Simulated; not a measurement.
# FeO (Wuestite) (Fm-3m): notebook

Runs on FeO (Wuestite). Level: PBEsol. Tasks: single point.

Program: an electronic-structure code. These are calculated values, not measurements. Logs are shortened: lines on timing, memory, paths and dates and some standing lists are left out, and cuts for length are marked.

**1. The structure**

The structure is cubic, space group Fm-3m (No. 225). Conventional cell: a = 4.311 Å, b = 4.311 Å, c = 4.311 Å, α = 90.00°, β = 90.00°, γ = 90.00°. Fe (site symmetry m-3m) is surrounded by 6 O at 2.16 Å. O (site symmetry m-3m) has 6 Fe at 2.16 Å as nearest neighbours.

**2. Single point, PBEsol, collinear spin, program default start**

input.yaml reads:

```yaml
crystal:
  lattice:
    - [0.0, 2.1554, 2.1554]
    - [2.1554, 0.0, 2.1554]
    - [2.1554, 2.1554, 0.0]
  atoms:
    - { symbol: Fe, position: [0.0, 0.0, 0.0] }
    - { symbol: O, position: [0.5, 0.5, 0.5] }
hamiltonian:
  xc: pbesol
  pseudopotentials: { kind: paw }
magnetization:
  spin_polarized: true
  initial_magnetization: 0.0
  spin_locking: { lock_magnetization: hard }
kpoints:
  mp_grid: { grid: [9, 9, 9] }
scf:
  occupations: { method: fermi_dirac, width: 0.05 }
  lower_state_search: "off"
output:
  forces: true
  stress: true
  eigenvalues: true
```

Potentials or basis: built-in PAW.

Started as:

```bash
$ dft run input.yaml --threads 2 --pin off --max-ram 5632MiB --backend cpu --events-out ev --progress --plain --runs-dir out
```

What it wrote:

```text
Warning: output.stress: scf.convergence.dr2_threshold = 1e-7 eV (the SCF's general default) is looser than the 2e-10 eV advised for a printed stress (1e-10 eV for each atom of the cell: 2). What an SCF threshold leaves in a stress goes as its square root, and in the free energy as the threshold itself, and one threshold admits the most on a small cell: of the crystals measured, under no hybrid functional and no lock of the moments, on runs that ended without the residual-converged pass, on stresses that held no estimate of that error, the worst erred by over 100 MPa in a component at 1e-7 eV an atom and by under 5 at 1e-10. Set scf.convergence.dr2_threshold to 2e-10 eV or tighter. The threshold is an SCF's pass mark: one that does not reach it within its budget of iterations ends unconverged, or closes short of it on a stop that the run arms, and scf.convergence.dr2_threshold's page says what that costs each kind of run
Warning: RAYON_NUM_THREADS=2 ignored (pool sized by the plan → 2); use --threads N
Engine: dft, aarch64-unknown-linux-gnu
Pseudopotentials: kind: paw
Pseudopotential: Fe, paw, valence charge 16, recommended cutoff 420 eV (normal), Fe.paw
Pseudopotential: O, paw, valence charge 6, recommended cutoff 420 eV (normal), O.paw
Functional definition: PBEsol
  exchange = pbesol_x
  correlation = pbesol_c
Crystal: 2 atoms, lattice volume = 20.027 Å³
Basis set: ecut = 420 eV, 387 PW (Γ), exchange–correlation on 48×48×48 points (8 copies of the dense FFT grid, shifted against one another)
Bands: 15, of which v1, the nominal top of the filled ones, is band 11 counted from 1 (10 counted from 0)
Symmetry: 48 space group operations
Space group: Fm-3m (ITA 225), of the structure as read, at distance tolerance 2.7e-5 Å
k-points: 35 of 729
Non-local potential: Fe, projectors of the file, l = 0: 3, l = 1: 2, l = 2: 3, l = 3: 1
Non-local potential: O, projectors of the file, l = 0: 2, l = 1: 2, l = 2: 1
PAW form: soft (Blöchl's): semilocal exchange-correlation on the pseudo side does not see the compensation charge
PAW frozen core: Fe, regenerated for the run's functional, and the local potential with it (the file was generated under x = pbe(κ = 0.804, μ = 0.2195149727645171), c = pbe(β = 0.06672455060314922))
PAW frozen core: O, regenerated for the run's functional, and the local potential with it (the file was generated under x = pbe(κ = 0.804, μ = 0.2195149727645171), c = pbe(β = 0.06672455060314922))
PAW one-centre angular grid: Fe, 590 points (default); XC on 64 Gauss nodes
PAW one-centre angular grid: O, 110 points (default); XC on 64 Gauss nodes
Initial density: superposition of atomic densities (chi_scale 0.1, normalization cell, long waves kept (reshape's long-wave potential 0.00 eV rms))
Initial wavefunctions: pseudopotential atomic-orbital guess
Functional: x = pbesol(κ = 0.804, μ = 0.12345679012345678), c = pbesol(β = 0.046)
SCF iter   1: F=—  HF=-5011.476629 eV  |F-HF|=—  |Δ(HF+E_count)|=         —  Δρ=2.40e-1 (↑2.40e-1 ↓2.40e-1)  dr2=4.44e1  dr2_m=0.00e0  M=0.000 μB ∫|m|=0.000 μB  β_m=0.30  ethr=3.10e-3  ⟨swp⟩=3.7  Hψ=2291  notcnv=0
preconditioner: auto → none  [metal: Δε(μ)=0.004 eV  Ē_g=9.923 eV  σ=0.050 eV  W_gap=0.02  n_scr=8 (ndim 8)  ℏωp=31.0 eV  f_vac=0.000  D(μ)=2.62/eV (n_scr^D=50)  sad-step TF]
SCF iter   2: F=—  HF=-5007.982356 eV  |F-HF|=—  |Δ(HF+E_count)|=    3.49e0  Δρ=9.30e-2 (↑9.30e-2 ↓9.30e-2)  dr2=3.37e0  dr2_m=0.00e0  M=0.000 μB ∫|m|=0.000 μB  β_m=0.26  ethr=3.10e-3  ⟨swp⟩=3.1  Hψ=1456  notcnv=0
SCF iter   3: F=—  HF=-5007.434736 eV  |F-HF|=—  |Δ(HF+E_count)|=   5.48e-1  Δρ=4.94e-2 (↑4.94e-2 ↓4.94e-2)  dr2=6.45e-1  dr2_m=0.00e0  M=0.000 μB ∫|m|=0.000 μB  β_m=0.53  ethr=3.10e-3  ⟨swp⟩=2.2  Hψ=1075  notcnv=0
SCF iter   4: F=—  HF=-5007.442277 eV  |F-HF|=—  |Δ(HF+E_count)|=   7.54e-3  Δρ=2.08e-2 (↑2.08e-2 ↓2.08e-2)  dr2=3.15e-1  dr2_m=0.00e0  M=0.000 μB ∫|m|=0.000 μB  β_m=0.52  ethr=2.93e-3  ⟨swp⟩=2.7  Hψ=1225  notcnv=0
SCF iter   5: F=—  HF=-5007.393532 eV  |F-HF|=—  |Δ(HF+E_count)|=   4.87e-2  Δρ=3.87e-3 (↑3.87e-3 ↓3.87e-3)  dr2=1.05e-2  dr2_m=0.00e0  M=0.000 μB ∫|m|=0.000 μB  β_m=0.52  ethr=1.43e-3  ⟨swp⟩=2.0  Hψ=697  notcnv=0
SCF iter   6: F=—  HF=-5007.391477 eV  |F-HF|=—  |Δ(HF+E_count)|=   2.05e-3  Δρ=1.35e-3 (↑1.35e-3 ↓1.35e-3)  dr2=6.92e-4  dr2_m=0.00e0  M=0.000 μB ∫|m|=0.000 μB  β_m=0.62  ethr=4.76e-5  ⟨swp⟩=2.0  Hψ=960  notcnv=0
SCF iter   7: F=—  HF=-5007.391625 eV  |F-HF|=—  |Δ(HF+E_count)|=   1.48e-4  Δρ=8.98e-4 (↑8.98e-4 ↓8.98e-4)  dr2=5.05e-4  dr2_m=0.00e0  M=0.000 μB ∫|m|=0.000 μB  β_m=0.81  ethr=3.15e-6  ⟨swp⟩=1.0  Hψ=525  notcnv=0
SCF iter   8: F=—  HF=-5007.391597 eV  |F-HF|=—  |Δ(HF+E_count)|=   2.79e-5  Δρ=5.16e-4 (↑5.16e-4 ↓5.16e-4)  dr2=1.94e-4  dr2_m=0.00e0  M=0.000 μB ∫|m|=0.000 μB  β_m=0.90  ethr=2.30e-6  ⟨swp⟩=1.0  Hψ=525  notcnv=0
SCF iter   9: F=—  HF=-5007.391574 eV  |F-HF|=—  |Δ(HF+E_count)|=   2.37e-5  Δρ=2.09e-4 (↑2.09e-4 ↓2.09e-4)  dr2=3.25e-5  dr2_m=0.00e0  M=0.000 μB ∫|m|=0.000 μB  β_m=0.95  ethr=8.84e-7  ⟨swp⟩=1.0  Hψ=525  notcnv=0
SCF iter  10: F=—  HF=-5007.391571 eV  |F-HF|=—  |Δ(HF+E_count)|=   2.32e-6  Δρ=6.87e-6 (↑6.87e-6 ↓6.87e-6)  dr2=3.04e-8  dr2_m=0.00e0  M=0.000 μB ∫|m|=0.000 μB  β_m=0.96  ethr=4.55e-10  ⟨swp⟩=4.7  Hψ=2808  notcnv=0
SCF iter  11: F=-5007.391571 eV  HF=-5007.391571 eV  |F-HF|=2.27e-11  |Δ(HF+E_count)|=   5.01e-9  Δρ=2.21e-7 (↑2.21e-7 ↓2.21e-7)  dr2=2.50e-11  dr2_m=0.00e0  M=0.000 μB ∫|m|=0.000 μB  ethr=1.38e-10  ⟨swp⟩=2.0  Hψ=1615  notcnv=0
SCF 1 converged in 11 iterations: F = -5007.391571 eV  dr2 = 2.50e-11
SCF converged after 11 iterations
Stability checked in part: among states of this total moment the steps that led to this state did not find it unstable. No probe was made; neither looks for a lower state of another moment (fixed_total_moment; see scf.lower_state_search)
Magnetization: 0.0000 μB (11.0000 up, 11.0000 down)
Absolute magnetization: 0.0000 μB (∫|ρ↑−ρ↓|)
Spin contamination: 0.0000 ħ² per cell (⟨S²⟩ above its minimum at these occupations)
Per-site moments (μB) at R_I (Å): [(0.0, 0.8891025000000001), (0.0, 0.8891025000000001)]
Free energy (F): -5007.391571 eV
Harris-Foulkes:  -5007.391571 eV  (|F-HF|=2.27e-11)
Internal energy: -5007.324695 eV  (E = F + TS)
E sigma→0 (E₀):  -5007.358133 eV
Entropy (-TS):   -0.066877 eV (-33.438 meV/atom)
Fermi energy:    13.780265 (↑ 13.780265, ↓ 13.780265) eV
--- Per-component energies (eV) ---
  E_band       = -264.224695
  E_kinetic    = 517.107724
  E_local      = -2598.793259  (includes V_loc(G=0)·N_el)
  E_nonlocal   = 275.766894
  E_hartree    = 1058.422455
  E_xc         = -185.871432
  E_vxc        = -239.544493  (∫ρ·V_xc dr)
  E_paw        = -1488.718303  (= ΣΔE_a)
  E_vpaw       = -335.609946  (= ΣTr[D̂ρ^β])
  E_aug_tail   = 0.003351  (compensation charges beyond the density's cutoff)
  E_ewald      = -2585.456612
  E_core_change = 0.214490  (= ΣΔE_core)
  E_smearing   = -0.066877  (= −TS)
  E_closure    = 0.000000  (closes the sum)
  Σ components = -5007.391571   (vs F -5007.391571, Δ=0.00e0)
--- Forces (eV/Å), atoms counted from 1 ---
  atom   1  Fe    -0.00000000     0.00000000    -0.00000000
  atom   2  O      0.00000000     0.00000000     0.00000000
  max |Σ_I F_I| component: 9.27e-30 eV/Å
--- Stress (GPa, compression-positive) ---
      -33.984133       0.000000       0.000000
       -0.000000     -33.984133       0.000000
        0.000000      -0.000000     -33.984133
  P = ⅓ Tr σ = -33.9841 GPa (-339.841 kbar)
--- Band table (eV; the first three rows and the last of 70) ---
  k-point 0 ↑: bands = ["-72.7488", "-38.9558", "-38.9558", "-38.9558", "-6.6730", "10.0867", "10.0867", "10.0867", "12.4980", "12.4980", "12.4980", "12.8780", "12.8780", "14.6151", "29.5785"]
  k-point 1 ↑: bands = ["-72.7481", "-38.9631", "-38.9567", "-38.9567", "-6.5551", "9.2712", "9.7177", "9.7177", "12.6240", "12.6240", "12.6525", "13.2929", "13.2929", "15.3629", "28.1239"]
  k-point 2 ↑: bands = ["-72.7463", "-38.9815", "-38.9590", "-38.9590", "-6.2414", "7.8016", "9.0491", "9.0491", "12.9079", "12.9079", "12.9320", "14.1321", "14.1321", "16.8095", "25.8034"]
  k-point 34 ↓: bands = ["-72.7408", "-38.9989", "-38.9914", "-38.9773", "-5.4625", "7.1406", "7.6800", "8.0065", "12.9526", "13.3101", "13.7520", "13.8328", "14.5408", "22.0630", "23.1572"]
```

Run time: 1.3 s. Hardware: 2 threads of Arm Neoverse V1, shared host; peak memory 0.27 GiB.

Results:

- Free energy: -5007.3916 eV
- Pressure: -34.0 GPa
- Net moment: 0.00 μB per cell
- Absolute moment: 0.00 μB per cell

Caveat: the pressure on the cell as given is tens of GPa; the pressure holds a Pulay correction of +0.7 GPa for the finite cutoff; the total moment is fixed, so each spin has its own Fermi level; the PAW data sets come from PBE, with cores solved anew for the run's functional, which leaves a small shift of forces and pressure; the thresholds are loose for stress.

**3. Single point, PBEsol, collinear spin, ferromagnetic start**

input.yaml: that of step 2 with these lines changed.

```diff
@@ -6,3 +6,3 @@
   atoms:
-    - { symbol: Fe, position: [0.0, 0.0, 0.0] }
+    - { symbol: Fe, position: [0.0, 0.0, 0.0], spin: 0.8 }
     - { symbol: O, position: [0.5, 0.5, 0.5] }
@@ -13,3 +13,3 @@
   spin_polarized: true
-  initial_magnetization: 0.0
+  initial_magnetization: 0.8
   spin_locking: { lock_magnetization: hard }
```

Potentials or basis: built-in PAW.

Started as:

```bash
$ dft run input.yaml --threads 2 --pin off --max-ram 5632MiB --backend cpu --events-out ev --progress --plain --runs-dir out
```

Wall time 1.4 s (2 threads of Arm Neoverse V1, shared host); peak memory 0.27 GiB.

It converged, with:

| Item | Value |
| --- | --- |
| Free energy | -5007.5328 eV |
| Pressure | -31.6 GPa |
| Net moment | 0.80 μB per cell |
| Absolute moment | 0.89 μB per cell |
| Site moments | Fe +0.75; O +0.01 μB |

Caveat: the pressure on the cell as given is tens of GPa; the pressure holds a Pulay correction of +0.7 GPa for the finite cutoff; the total moment is fixed, so each spin has its own Fermi level; a cell with one magnetic atom can't hold antiferromagnetic order, which such compounds often take; the PAW data sets come from PBE, with cores solved anew for the run's functional, which leaves a small shift of forces and pressure; the thresholds are loose for stress.

**4. Single point, PBEsol, collinear spin, ferromagnetic start**

input.yaml: that of step 3 with these lines changed.

```diff
@@ -6,3 +6,3 @@
   atoms:
-    - { symbol: Fe, position: [0.0, 0.0, 0.0], spin: 0.8 }
+    - { symbol: Fe, position: [0.0, 0.0, 0.0], spin: 1.5 }
     - { symbol: O, position: [0.5, 0.5, 0.5] }
@@ -13,3 +13,3 @@
   spin_polarized: true
-  initial_magnetization: 0.8
+  initial_magnetization: 1.5
   spin_locking: { lock_magnetization: hard }
@@ -24 +24,5 @@
   eigenvalues: true
+  write_density: true
+  write_potential: true
+  elf: true
+  volumetric_format: npy
```

Started as:

```bash
$ dft run input.yaml --threads 2 --pin off --max-ram 5632MiB --backend cpu --events-out ev --progress --plain --runs-dir out
```

It took 1.6 s on 2 threads of Arm Neoverse V1, shared host; peak memory 0.28 GiB.

The run converged. Its results:

| Property | Result |
| --- | --- |
| Free energy | -5007.7593 eV |
| Pressure | -30.6 GPa |
| Net moment | 1.50 μB per cell |
| Absolute moment | 1.55 μB per cell |
| Site moments | Fe +1.42; O -0.01 μB |

Caveat: the pressure on the cell as given is tens of GPa; the pressure holds a Pulay correction of +0.7 GPa for the finite cutoff; the total moment is fixed, so each spin has its own Fermi level; a cell with one magnetic atom can't hold antiferromagnetic order, which such compounds often take; the PAW data sets come from PBE, with cores solved anew for the run's functional, which leaves a small shift of forces and pressure; the thresholds are loose for stress.

**5. Single point, PBEsol, collinear spin, ferromagnetic start**

input.yaml reads:

```yaml
crystal:
  lattice:
    - [0.0, 2.1554, 2.1554]
    - [2.1554, 0.0, 2.1554]
    - [2.1554, 2.1554, 0.0]
  atoms:
    - { symbol: Fe, position: [0.0, 0.0, 0.0], spin: 2.2 }
    - { symbol: O, position: [0.5, 0.5, 0.5] }
hamiltonian:
  xc: pbesol
  pseudopotentials: { kind: paw }
magnetization:
  spin_polarized: true
  initial_magnetization: 2.2
  spin_locking: { lock_magnetization: hard }
kpoints:
  mp_grid: { grid: [9, 9, 9] }
scf:
  occupations: { method: fermi_dirac, width: 0.05 }
  lower_state_search: "off"
output:
  forces: true
  stress: true
  eigenvalues: true
```

Started as:

```bash
$ dft run input.yaml --threads 2 --pin off --max-ram 5632MiB --backend cpu --events-out ev --progress --plain --runs-dir out
```

Wall time 1.3 s (2 threads of Arm Neoverse V1, shared host); peak memory 0.27 GiB.

Results (log left out):

```yaml
Free_energy: -5008.0893 eV
Pressure: -26.6 GPa
Net_moment: 2.20 μB per cell
Absolute_moment: 2.23 μB per cell
Site_moments: Fe +2.05; O +0.01 μB
```

Caveat: the pressure holds a Pulay correction of +0.7 GPa for the finite cutoff; the total moment is fixed, so each spin has its own Fermi level; a cell with one magnetic atom can't hold antiferromagnetic order, which such compounds often take; the PAW data sets come from PBE, with cores solved anew for the run's functional, which leaves a small shift of forces and pressure; the thresholds are loose for stress.

**6. Summary**

```csv
spin,fixed moment (μB),pressure (GPa),moment (μB)
"collinear, program default start",0.0,-34.0,0.00
"collinear, ferromagnetic start",0.8,-31.6,0.80
"collinear, ferromagnetic start",1.5,-30.6,1.50
"collinear, ferromagnetic start",2.2,-26.6,2.20
```

Alike in all rows: task single point; level PBEsol; potentials or basis built-in PAW; cell as given; k mesh 9 × 9 × 9; cutoff (eV) 420; smearing fermi-dirac 0.05 eV.

Caveats: the total moment is fixed, so each spin has its own Fermi level; the PAW data sets come from PBE, with cores solved anew for the run's functional, which leaves a small shift of forces and pressure; the thresholds are loose for stress; the pressure on the cell as given is tens of GPa (some runs); a cell with one magnetic atom can't hold antiferromagnetic order, which such compounds often take (some runs).

Total energies depend on the potentials used, so only differences within one code and one set of settings carry meaning.
